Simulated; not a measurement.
Density of states of Ga2AsP (R3m, a = 3.922 Å, b = 3.922 Å, c = 19.226 Å, α = 90.00°, β = 90.00°, γ = 120.00°), in states per eV and primitive cell, averaged over bins of 0.4 eV. Level of theory: DFT PBEsol, scalar-relativistic, plane waves, PAW.

Cutoff 420 eV; k points 12×12×12 on the computed 4-atom cell (Γ-centred); Gaussian smearing, width 0.02 eV; no spin polarisation.

The cell is relaxed at this level. The states (both spins) are summed by tetrahedra on a 18×18×18 mesh at the self-consistent density. Energies are bin centres; the table starts no lower than −8 eV and ends at 6 eV, or lower where the solved bands end.

The gap is 0.96 eV at this level, with the zero inside it.

| E − E_F (eV) | total | Ga 4p | As 4p | P 3p | Ga 4s |
| --- | --- | --- | --- | --- | --- |
| -7.25 | 2.48 | 0.16 | 0.42 | 0.66 | 1.15 |
| -6.85 | 2.61 | 0.26 | 0.60 | 0.53 | 1.04 |
| -6.45 | 1.34 | 0.14 | 0.30 | 0.28 | 0.47 |
| -6.05 | 0.89 | 0.09 | 0.19 | 0.20 | 0.28 |
| -5.65 | 0.66 | 0.07 | 0.13 | 0.16 | 0.19 |
| -5.25 | 0.51 | 0.05 | 0.09 | 0.14 | 0.14 |
| -4.85 | 0.40 | 0.05 | 0.06 | 0.12 | 0.10 |
| -4.45 | 1.82 | 0.60 | 0.42 | 0.61 | 0.10 |
| -4.05 | 2.21 | 0.72 | 0.62 | 0.66 | 0.12 |
| -3.65 | 2.29 | 0.73 | 0.63 | 0.72 | 0.12 |
| -3.25 | 3.06 | 0.98 | 0.82 | 1.08 | 0.11 |
| -2.85 | 2.79 | 0.84 | 0.76 | 1.02 | 0.09 |
| -2.45 | 2.76 | 0.80 | 0.98 | 0.84 | 0.06 |
| -2.05 | 2.62 | 0.70 | 0.98 | 0.84 | 0.04 |
| -1.65 | 1.89 | 0.47 | 0.80 | 0.56 | 0.02 |
| -1.25 | 1.03 | 0.22 | 0.51 | 0.26 | 0.01 |
| -0.85 | 0.59 | 0.11 | 0.32 | 0.15 | 0.00 |
| -0.45 | 0.05 | 0.01 | 0.03 | 0.01 | 0.00 |
| -0.05 | 0.00 | 0.00 | 0.00 | 0.00 | 0.00 |
| 0.35 | 0.00 | 0.00 | 0.00 | 0.00 | 0.00 |
| 0.75 | 0.19 | 0.06 | 0.01 | 0.02 | 0.05 |
| 1.15 | 1.10 | 0.37 | 0.07 | 0.13 | 0.25 |
| 1.55 | 2.22 | 0.67 | 0.19 | 0.32 | 0.50 |
| 1.95 | 3.18 | 0.91 | 0.35 | 0.49 | 0.72 |
| 2.35 | 2.61 | 0.75 | 0.39 | 0.34 | 0.55 |
| 2.75 | 1.74 | 0.54 | 0.25 | 0.24 | 0.30 |
| 3.15 | 1.96 | 0.78 | 0.25 | 0.22 | 0.25 |
| 3.55 | 2.48 | 1.23 | 0.26 | 0.30 | 0.19 |
| 3.95 | 3.45 | 1.71 | 0.41 | 0.38 | 0.19 |
| 4.35 | 2.46 | 1.20 | 0.31 | 0.30 | 0.14 |
| 4.75 | 2.86 | 1.29 | 0.34 | 0.35 | 0.13 |
| 5.15 | 2.83 | 1.22 | 0.36 | 0.29 | 0.12 |
| 5.55 | 2.36 | 0.99 | 0.30 | 0.23 | 0.11 |

The columns after the total are the main Löwdin projections on the occupied valence shells of the potentials; 2 others are left out. The rest of the total lies in those, in shells that are empty in the free atom, which aren't projected, and between the atoms.

Whether Ga2AsP exists in this form wasn't checked.

Run times: 4 timed runs behind this (inputs of 2 to 4 atoms) took 4.8 s to 5.7 min of wall time each, on 1 to 4 threads of Intel Xeon Platinum 8259CL (Skylake/Cascade Lake), where recorded. For example: PBEsol single point, 5.7 min on one thread. Launch command of the longest: `dft run input.yaml --threads 1 --pin off --max-ram 2560MiB --backend cpu --events-out ev --progress --plain --runs-dir out`. Some hosts were shared with other jobs. The program was a development build.
